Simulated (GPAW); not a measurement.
# NaMgF3 (Pm-3m) in GPAW: convergence with plane-wave cutoff (eV)

Aim: find how far plane-wave cutoff (eV) must go before the results for NaMgF3 settle, at PBE. This setting moves, with any that are tied to it; all else stays.

Everything below comes from runs of GPAW 26.7.0. Logs are shortened: lines on timing, memory, paths and dates and some standing lists are left out, and cuts for length are marked. The log counts tension as positive stress, the text compression.

## (1) The structure

The structure is cubic, space group Pm-3m (No. 221). Conventional cell: a = 3.951 Å, b = 3.951 Å, c = 3.951 Å, α = 90.00°, β = 90.00°, γ = 90.00°. Mg (site symmetry m-3m) is surrounded by 6 F at 1.98 Å. Around Na (site symmetry m-3m) lie 12 F at 2.79 Å. Around F (site symmetry 4/mmm) lie 2 Mg at 1.98 Å.

The cell comes from a database or a generator and needn't be the stable form of this composition.

## (2) With plane-wave cutoff (eV) 300

Input file run.py:

```python
from ase.dft.bandgap import bandgap
from ase.io import read, write
from ase.units import GPa
from gpaw import GPAW, PW

atoms = read('POSCAR')

calc = GPAW(mode=PW(300),
            xc='PBE',
            kpts={'size': (5, 5, 5), 'gamma': True},
            occupations={'name': 'fermi-dirac', 'width': 0.05},
            nbands=33,
            convergence={'density': 1e-05, 'energy': 1e-05},
            maxiter=100,
            txt='gpaw.txt')
atoms.calc = calc
energy = atoms.get_potential_energy()
forces = atoms.get_forces()
stress = atoms.get_stress()
calc.write('gs.gpw')
write('result.traj', atoms)
print(f'Energy: {energy:.6f} eV')
print('Forces (eV/A):')
print(forces.round(4))
print('Stress (GPa):', (stress / GPa).round(3))
print('Fermi level:', round(calc.get_fermi_level(), 4), 'eV')
print(f'Gap: {bandgap(calc)[0]:.4f} eV, direct: {bandgap(calc, direct=True)[0]:.4f} eV')
```

Input file POSCAR:

```
NaMgF3
1.0
    3.9508390000      0.0000000000      0.0000000000
    0.0000000000      3.9508390000      0.0000000000
    0.0000000000      0.0000000000      3.9508390000
Mg Na F
1 1 3
Direct
    0.5000000000      0.5000000000      0.5000000000
    0.0000000000      0.0000000000      0.0000000000
    0.0000000000      0.5000000000      0.5000000000
    0.5000000000      0.0000000000      0.5000000000
    0.5000000000      0.5000000000      0.0000000000
```

Potentials or basis: GPAW PAW data sets (gpaw-data 1.2.1), pw.

The run is started by

```console
$ OMP_NUM_THREADS=1 python run.py
```

Wall time 4.6 s (1 thread of Arm Neoverse V2, shared host); peak memory 0.14 GiB.

Results:

```yaml
Free_energy: -1.5815 eV
Pressure: -203.8 GPa
Band_gap_on_the_k_mesh: 5.43 eV, indirect (least direct gap 5.95 eV)
```

## (3) With plane-wave cutoff (eV) 350

run.py: that of step 2 with these lines changed.

```diff
@@ -7,3 +7,3 @@
 
-calc = GPAW(mode=PW(300),
+calc = GPAW(mode=PW(350),
             xc='PBE',
```

POSCAR is that of step 2.

Potentials or basis: GPAW PAW data sets (gpaw-data 1.2.1), pw.

The run is started by

```console
$ OMP_NUM_THREADS=1 python run.py
```

Wall time 6.4 s (1 thread of Arm Neoverse V2, shared host); peak memory 0.14 GiB.

Results:

| Item | Value |
| --- | --- |
| Free energy | -15.1297 eV |
| Pressure | -104.6 GPa |
| Band gap on the k mesh | 5.90 eV, indirect (least direct gap 6.37 eV) |

## (4) With plane-wave cutoff (eV) 400

run.py: that of step 3 with these lines changed.

```diff
@@ -7,3 +7,3 @@
 
-calc = GPAW(mode=PW(350),
+calc = GPAW(mode=PW(400),
             xc='PBE',
```

POSCAR is that of step 3.

The run is started by

```console
$ OMP_NUM_THREADS=1 python run.py
```

Run time: 6.4 s. Hardware: 1 thread of Arm Neoverse V2, shared host; peak memory 0.15 GiB.

What came out:

```yaml
Free_energy: -20.8929 eV
Pressure: -48.0 GPa
Band_gap_on_the_k_mesh: 5.94 eV, indirect (least direct gap 6.33 eV)
```

## (5) With plane-wave cutoff (eV) 500

run.py: that of step 4 with these lines changed.

```diff
@@ -7,3 +7,3 @@
 
-calc = GPAW(mode=PW(400),
+calc = GPAW(mode=PW(500),
             xc='PBE',
```

POSCAR is that of step 4.

The run is started by

```console
$ OMP_NUM_THREADS=1 python run.py
```

Wall time 9.3 s (1 thread of Arm Neoverse V2, shared host); peak memory 0.15 GiB.

Results:

- Free energy: -23.8568 eV
- Pressure: -6.6 GPa
- Band gap on the k mesh: 5.99 eV, indirect (least direct gap 6.36 eV)

## (6) With plane-wave cutoff (eV) 600

run.py: that of step 5 with these lines changed.

```diff
@@ -7,3 +7,3 @@
 
-calc = GPAW(mode=PW(500),
+calc = GPAW(mode=PW(600),
             xc='PBE',
```

POSCAR is that of step 5.

Potentials or basis: GPAW PAW data sets (gpaw-data 1.2.1), pw.

The run is started by

```console
$ OMP_NUM_THREADS=1 python run.py
```

Wall time 11 s (1 thread of Arm Neoverse V2, shared host); peak memory 0.17 GiB.

Results (log left out):

- Free energy: -24.1137 eV
- Pressure: 0.2 GPa
- Band gap on the k mesh: 6.00 eV, indirect (least direct gap 6.37 eV)

## (7) With plane-wave cutoff (eV) 700

run.py: that of step 6 with these lines changed.

```diff
@@ -7,3 +7,3 @@
 
-calc = GPAW(mode=PW(600),
+calc = GPAW(mode=PW(700),
             xc='PBE',
```

POSCAR is that of step 6.

The run is started by

```console
$ OMP_NUM_THREADS=1 python run.py
```

It took 12 s on 1 thread of Arm Neoverse V2, shared host; peak memory 0.17 GiB.

The run converged. Its results:

```yaml
Free_energy: -24.1506 eV
Pressure: -0.4 GPa
Band_gap_on_the_k_mesh: 5.99 eV, indirect (least direct gap 6.37 eV)
```

## (8) With plane-wave cutoff (eV) 800

run.py: that of step 7 with these lines changed.

```diff
@@ -7,3 +7,3 @@
 
-calc = GPAW(mode=PW(700),
+calc = GPAW(mode=PW(800),
             xc='PBE',
```

POSCAR is that of step 7.

The run is started by

```console
$ OMP_NUM_THREADS=1 python run.py
```

Wall time 16 s (1 thread of Arm Neoverse V2, shared host); peak memory 0.19 GiB.

It converged, with:

* Free energy: -24.2479 eV
* Pressure: -1.1 GPa
* Band gap on the k mesh: 6.00 eV, indirect (least direct gap 6.37 eV)

## (9) With plane-wave cutoff (eV) 1000

run.py: that of step 8 with these lines changed.

```diff
@@ -7,3 +7,3 @@
 
-calc = GPAW(mode=PW(800),
+calc = GPAW(mode=PW(1000),
             xc='PBE',
```

POSCAR is that of step 8.

Potentials or basis: GPAW PAW data sets (gpaw-data 1.2.1), pw.

The run is started by

```console
$ OMP_NUM_THREADS=1 python run.py
```

It took 21 s on 1 thread of Arm Neoverse V2, shared host; peak memory 0.22 GiB.

It converged, with:

| Property | Result |
| --- | --- |
| Free energy | -24.4338 eV |
| Pressure | -0.7 GPa |
| Band gap on the k mesh | 6.00 eV, indirect (least direct gap 6.37 eV) |

## (10) With plane-wave cutoff (eV) 1200

run.py: that of step 9 with these lines changed.

```diff
@@ -7,3 +7,3 @@
 
-calc = GPAW(mode=PW(1000),
+calc = GPAW(mode=PW(1200),
             xc='PBE',
```

POSCAR is that of step 9.

Potentials or basis: GPAW PAW data sets (gpaw-data 1.2.1), pw.

The run is started by

```console
$ OMP_NUM_THREADS=1 python run.py
```

gpaw.txt:

```text
__  _  _
 | _ |_)|_||  |
 |__||  | ||/\| - 26.7.0

Input parameters:
  mode=PW(ecut=1200.0),
  convergence={'density': 1e-05, 'energy': 1e-05},
  kpts=MonkhorstPack(size=(5, 5, 5), gamma=True),
  maxiter=100,
  nbands=33,
  occupations=Occupations(name='fermi-dirac', width=0.05),
  xc=XC(name='PBE')

Diagonalizing LCAO Hamiltonian
Converting LCAO to pw mode
   .---------.
  /|         |
 * |         |
 | |         |
 |F|   Mg    |
 | .--F------.
 |/    F    /
 Na--------*

Atoms  # Å, Bohr magnetons
|   | symbol |        x |        y |        z |    initial magnetic moments |
|---|--------|----------|----------|----------|-----------------------------|
| 0 |     Mg | 1.975420 | 1.975420 | 1.975420 | ( 0.0000,  0.0000,  0.0000) |
| 1 |     Na | 0.000000 | 0.000000 | 0.000000 | ( 0.0000,  0.0000,  0.0000) |
| 2 |      F | 0.000000 | 1.975420 | 1.975420 | ( 0.0000,  0.0000,  0.0000) |
| 3 |      F | 1.975420 | 0.000000 | 1.975420 | ( 0.0000,  0.0000,  0.0000) |
| 4 |      F | 1.975420 | 1.975420 | 0.000000 | ( 0.0000,  0.0000,  0.0000) |

Unit cell  # Å
| periodic |        x |        y |        z |  lengths |    angles |
|----------|----------|----------|----------|----------|-----------|
|      yes | 3.950839 | 0.000000 | 0.000000 | 3.950839 | 90.000000 |
|      yes | 0.000000 | 3.950839 | 0.000000 | 3.950839 | 90.000000 |
|      yes | 0.000000 | 0.000000 | 3.950839 | 3.950839 | 90.000000 |

Number of symmetries: 48
Symmetry operations  # r_c * U_cc + t_c -> r_c
|    | kind |            matrix            |
|----|------|------------------------------|
|  0 |  E   |  1, 0, 0,  0, 1, 0,  0, 0, 1 |
|  1 |  σ   |  1, 0, 0,  0, 1, 0,  0, 0,-1 |
|  2 |  σ   |  1, 0, 0,  0, 0, 1,  0, 1, 0 |
|  3 |  C4  |  1, 0, 0,  0, 0, 1,  0,-1, 0 |
|  4 |  C4  |  1, 0, 0,  0, 0,-1,  0, 1, 0 |
|  5 |  σ   |  1, 0, 0,  0, 0,-1,  0,-1, 0 |
|  6 |  σ   |  1, 0, 0,  0,-1, 0,  0, 0, 1 |
|  7 |  C2  |  1, 0, 0,  0,-1, 0,  0, 0,-1 |
|  8 |  σ   |  0, 1, 0,  1, 0, 0,  0, 0, 1 |
|  9 |  C2  |  0, 1, 0,  1, 0, 0,  0, 0,-1 |
| 10 |  C3  |  0, 1, 0,  0, 0, 1,  1, 0, 0 |
| 11 |  S6  |  0, 1, 0,  0, 0, 1, -1, 0, 0 |
| 12 |  S6  |  0, 1, 0,  0, 0,-1,  1, 0, 0 |
| 13 |  C3  |  0, 1, 0,  0, 0,-1, -1, 0, 0 |
| 14 |  C4  |  0, 1, 0, -1, 0, 0,  0, 0, 1 |
| 15 |  S4  |  0, 1, 0, -1, 0, 0,  0, 0,-1 |
| 16 |  C3  |  0, 0, 1,  1, 0, 0,  0, 1, 0 |
| 17 |  S6  |  0, 0, 1,  1, 0, 0,  0,-1, 0 |
| 18 |  σ   |  0, 0, 1,  0, 1, 0,  1, 0, 0 |
| 19 |  C4  |  0, 0, 1,  0, 1, 0, -1, 0, 0 |
| 20 |  C2  |  0, 0, 1,  0,-1, 0,  1, 0, 0 |
| 21 |  S4  |  0, 0, 1,  0,-1, 0, -1, 0, 0 |
| 22 |  S6  |  0, 0, 1, -1, 0, 0,  0, 1, 0 |
| 23 |  C3  |  0, 0, 1, -1, 0, 0,  0,-1, 0 |
| 24 |  S6  |  0, 0,-1,  1, 0, 0,  0, 1, 0 |
| 25 |  C3  |  0, 0,-1,  1, 0, 0,  0,-1, 0 |
| 26 |  C4  |  0, 0,-1,  0, 1, 0,  1, 0, 0 |
| 27 |  σ   |  0, 0,-1,  0, 1, 0, -1, 0, 0 |
| 28 |  S4  |  0, 0,-1,  0,-1, 0,  1, 0, 0 |
| 29 |  C2  |  0, 0,-1,  0,-1, 0, -1, 0, 0 |
| 30 |  C3  |  0, 0,-1, -1, 0, 0,  0, 1, 0 |
| 31 |  S6  |  0, 0,-1, -1, 0, 0,  0,-1, 0 |
| 32 |  C4  |  0,-1, 0,  1, 0, 0,  0, 0, 1 |
| 33 |  S4  |  0,-1, 0,  1, 0, 0,  0, 0,-1 |
| 34 |  S6  |  0,-1, 0,  0, 0, 1,  1, 0, 0 |
| 35 |  C3  |  0,-1, 0,  0, 0, 1, -1, 0, 0 |
| 36 |  C3  |  0,-1, 0,  0, 0,-1,  1, 0, 0 |
| 37 |  S6  |  0,-1, 0,  0, 0,-1, -1, 0, 0 |
| 38 |  σ   |  0,-1, 0, -1, 0, 0,  0, 0, 1 |
| 39 |  C2  |  0,-1, 0, -1, 0, 0,  0, 0,-1 |
| 40 |  σ   | -1, 0, 0,  0, 1, 0,  0, 0, 1 |
| 41 |  C2  | -1, 0, 0,  0, 1, 0,  0, 0,-1 |
| 42 |  C2  | -1, 0, 0,  0, 0, 1,  0, 1, 0 |
| 43 |  S4  | -1, 0, 0,  0, 0, 1,  0,-1, 0 |
| 44 |  S4  | -1, 0, 0,  0, 0,-1,  0, 1, 0 |
| 45 |  C2  | -1, 0, 0,  0, 0,-1,  0,-1, 0 |
| 46 |  C2  | -1, 0, 0,  0,-1, 0,  0, 0, 1 |
[... 83 lines left out ...]
      core: 2.59  # [Å]
    projectors
    | kind |    occ | energy [eV] | rcut [Å] |
    |------|--------|-------------|----------|
    |   3s |  1.000 |      -2.744 |    1.201 |
    |   2p |  6.000 |     -28.672 |    1.217 |
    |   3p |  0.000 |      -0.743 |    1.217 |
    |    s |        |      24.468 |    1.201 |
    |    d |        |       0.000 |    1.238 |

    Using partial waves for Na as LCAO basis

  F:
    name:    Fluorine
    Z:       9.0
    valence: 7
    core:    2
    charge:  0.0  # [|e|]
    compensation charges:
      type: gauss
      rc: 0.20  # [Å]
      lmax: 2
    cutoffs:
      filter: 1.14  # [Å]
      core: 0.74  # [Å]
    projectors
    | kind |    occ | energy [eV] | rcut [Å] |
    |------|--------|-------------|----------|
    |   2s |  2.000 |     -29.898 |    0.635 |
    |   2p |  5.000 |     -11.110 |    0.635 |
    |    s |        |      -2.687 |    0.635 |
    |    p |        |      16.102 |    0.635 |
    |    d |        |       0.000 |    0.635 |

    Using partial waves for F as LCAO basis

Reference energy: -18010.497742  # eV

eigensolver:
  PPCG
  Converge bands: occupied
  niter=2

density mixing:
  MSR1-Mixer
  Pratt-step length: 0.05
  Maximum mixing coefficient: 0.75
  Old densities: 10
  SVD Regularization: 0.005
  Good broyden scale: 1.0
  Trust region scale: 1.0
  Backstep threshold: 4.0
  History deletion threshold: 6.0
  Fourier metric: weight=20.0, sigma=0.015

occupation numbers:
  Fermi-Dirac:
    width: 0.0500  # eV

poisson solver:
  ecut: 9600.0  # eV

xc functional:
[... 9 lines left out ...]
|iter     | |      energy | eigst |  dens |
|---------|-|-------------|-------|-------|
|iter:   1| |  -26.040011 | -0.07 |       |
|iter:   2| |  -25.647522 | -1.82 | -1.13 |
|iter:   3| |  -24.484612 | -0.62 | -1.18 |
|iter:   4| |  -24.495790 | -3.04 | -1.64 |
|iter:   5| |  -24.507136 | -3.00 | -1.92 |
|iter:   6| |  -24.507318 | -4.78 | -2.99 |
|iter:   7| |  -24.507386c| -5.52 | -3.35 |
|iter:   8| |  -24.507387c| -6.94 | -4.33 |
|iter:   9| |  -24.507387c| -7.82c| -5.09c|

Converged in 9 steps
Energy contributions relative to reference atoms: (reference = -18010.497742)

Energy contributions:
  Kinetic:          24.693444
  Coulomb:         -23.093197
  Zero:             -0.206023
  External:          0.000000
  Xc:              -25.901611
  Entropy:          -0.000000
  Spinorbit:         0.000000
  ----------------------------
  Free energy:     -24.507387
  Extrapolated:    -24.507387

dipole moment: (-15.472094, -15.472094, -15.472094)  # |e|*Ang

Fermi level: 0.719
Eigenvalues  # (at kpt = [0.000, 0.000, 0.000])
| band index |      eig [eV] | occ [0-2] |
|------------|---------------|-----------|
|          0 |       -71.526 |     2.000 |
|        ... |               |           |
|         11 |        -3.424 |     2.000 |
|         12 |        -3.424 |     2.000 |
|         13 |        -1.451 |     2.000 |
|         14 |        -1.451 |     2.000 |
|         15 |        -1.451 |     2.000 |
|         16 |        -1.253 |     2.000 |
[... 8 lines left out ...]
|         25 |        14.581 |     0.000 |
|         26 |        15.446 |     0.000 |
|        ... |               |           |
|         32 |        24.561 |     0.000 |

Gap: 6.000 eV
Transition (v -> c):
  (s=0, k=9, n=18, [0.40, 0.40, 0.40]) -> (s=0, k=0, n=19, [0.00, 0.00, 0.00])
Direct/indirect transitions are different
Direct gap: 6.373 eV
Transition at: (s=0, k=0, n=18, [0.00, 0.00, 0.00])

Forces  # eV/Ang
|        x |        y |        z |
|----------|----------|----------|
|  0.00000 |  0.00000 |  0.00000 |  # Mg   0
|  0.00000 | -0.00000 | -0.00000 |  # Na   1
| -0.00000 |  0.00000 |  0.00000 |  # F    2
| -0.00000 | -0.00000 |  0.00000 |  # F    3
| -0.00000 |  0.00000 | -0.00000 |  # F    4

Stress tensor  # eV/Ang^3
|         x |         y |         z |
|-----------|-----------|-----------|
| -0.000262 | -0.000000 |  0.000000 |
| -0.000000 | -0.000262 |  0.000000 |
|  0.000000 |  0.000000 | -0.000262 |

# Writing to gs.gpw (mode='')
```

It took 22 s on 1 thread of Arm Neoverse V2, shared host; peak memory 0.24 GiB.

What came out:

| Item | Value |
| --- | --- |
| Free energy | -24.5074 eV |
| Pressure | 0.0 GPa |
| Band gap on the k mesh | 6.00 eV, indirect (least direct gap 6.37 eV) |

## (11) Result

```
plane-wave cutoff (eV)  energy less the tightest run, at zero smearing (meV/atom)  pressure (GPa)  gap on the mesh (eV)  SCF cycles  CPU time (s)  peak memory (GiB)
                   300                                                    4585.18         -203.79                 5.434           9           4.6               0.14
                   350                                                    1875.55         -104.65                 5.896           9           6.4               0.14
                   400                                                     722.90          -48.00                 5.941           9           6.4               0.15
                   500                                                     130.12           -6.59                 5.986           9           9.3               0.15
                   600                                                      78.74            0.17                 5.995           9            11               0.17
                   700                                                      71.36           -0.40                 5.995           9            12               0.17
                   800                                                      51.89           -1.13                 5.997           9            16               0.19
                  1000                                                      14.73           -0.71                 5.998           9            21               0.22
                  1200                                                       0.00            0.04                 6.000           9            22               0.24
```

Against the tightest run, the gap on the mesh stays within 0.01 eV from 600 on. Not settled before the last step: the energy (to 1 meV/atom), the pressure (to 0.1 GPa). The tightest run that finished is the yardstick and may itself not be fully converged.

Caveats: an odd mesh through Γ misses points on the zone boundary, where band edges often lie.
